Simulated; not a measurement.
## HfC: equation of state with r2SCAN+D4

HfC:

```
Hf C
1.0
     0.00000    2.32500    2.32500
     2.32500    0.00000    2.32500
     2.32500    2.32500    0.00000
Hf C
1 1
Direct
  0.50000 0.50000 0.50000
  0.00000 0.00000 0.00000
```

```json
{
  "Program": "unnamed code",
  "Task": "equation of state",
  "Functional": "r2SCAN",
  "Dispersion": "D4",
  "Potentials or basis": "all-electron LAPW, scalar-relativistic",
  "Basis error allowed": "0.0005 eV/atom",
  "k mesh": "10 × 10 × 10",
  "Occupations": "fermi-dirac, width 0.05 eV",
  "Spin": "collinear spin, ferromagnetic start",
  "Starting moments": "[0.5, 0.0] μB"
}
```

```
Equilibrium volume                      : 12.44 Å³/atom
Bulk modulus                            : 247 GPa
Pressure derivative of the bulk modulus : 3.9
```

Energy against volume, from the lowest point:
```tsv
volume (Å³/atom)	energy (meV/atom)
11.814	25.11
12.065	8.03
12.317	0.00
12.568	0.17
12.819	7.78
13.071	22.12
13.322	42.58
```

All runs of the series together: 2.9 min on 1 thread of AMD EPYC 9R45 96-Core Processor (Zen 5), on a shared host.

Caveat: the starting moments weren't kept. The run has no spin-orbit coupling, so splittings on Hf are missing.
